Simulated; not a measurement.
Te2Au: relaxation of cell and atoms with PBE

Te2Au:

```
Au Te
1.0
     3.59735   -2.20730    0.00000
     3.59735    2.20730    0.00000
    -0.00336    0.00000    5.07030
Au Te
1 2
Direct
  0.00000 0.00000 0.00000
  0.31065 0.31065 0.71167
  0.68935 0.68935 0.28833
```

* Program: an electronic-structure code
* Task: relaxation of cell and atoms
* Functional: PBE
* Potentials or basis: built-in PAW
* Cutoff: 420 eV (not typed: the program's choice for these potentials)
* k mesh: 7 × 7 × 5
* Occupations: fermi-dirac, width 0.05 eV
* Spin: no spin polarisation
* Target pressure: 30 GPa
* Target pressure (GPa): 30

```
Relaxed volume                                         : 20.93 Å³/atom
Relaxed cell                                           : a = 3.979 Å, b = 3.979 Å, c = 4.578 Å, α = 90.01°, β = 90.01°, γ = 60.03°
Space group after relaxing (to 0.05 Å)                 : P-3m1 (No. 164)
Energy change on relaxing (the enthalpy is what falls) : +413.7 meV/atom
Ionic steps                                            : 11
Pressure after relaxing                                : 30.0 GPa
Band gap on the k mesh                                 : none (metal or under the smearing width)
```

Step by step:
```tsv
step	energy change (eV)	largest force (eV/Å)	volume (Å³)
1	0.0000	0.2670	80.52
2	0.4136	0.8378	70.14
3	1.6912	0.4865	60.87
4	1.4110	0.2893	61.95
5	1.2341	0.1721	62.82
6	1.2273	0.1346	62.85
7	1.2186	0.0061	62.88
8	1.2296	0.0206	62.82
9	1.2543	0.0200	62.69
10	1.2370	0.0018	62.78
11	1.2411	0.0013	62.78
```

Final structure:
```cif
data_structure
_symmetry_space_group_name_H-M 'P 1'
_symmetry_Int_Tables_number 1
_cell_length_a 3.9787
_cell_length_b 3.9787
_cell_length_c 4.5779
_cell_angle_alpha 90.008
_cell_angle_beta 90.008
_cell_angle_gamma 60.028
_cell_volume 62.78
loop_
_atom_site_label
_atom_site_type_symbol
_atom_site_fract_x
_atom_site_fract_y
_atom_site_fract_z
_atom_site_occupancy
Au1 Au 0.00000 0.00000 0.00000 1
Te1 Te 0.33332 0.33332 0.70014 1
Te2 Te 0.66668 0.66668 0.29986 1
```

Levels at points of the mesh, in eV from the Fermi level:
```
           k point  band 21  band 22  band 23  band 24  band 25  band 26  band 27  band 28  band 29  band 30
(0.00, 0.00, 0.00)    -5.67    -4.33    -1.00    -0.99    -0.86    -0.86     0.45     3.31     3.74     5.79
```

It took 66 s on 2 threads of Arm Neoverse V1, with other jobs on the host, peak memory 0.46 GiB.

Caveat: the volume moved by over 15 %; the plane-wave basis is chosen anew once the cell has moved, so the energies of steps on either side of that aren't comparable. The run has no spin-orbit coupling, so splittings on Au, Te are missing.
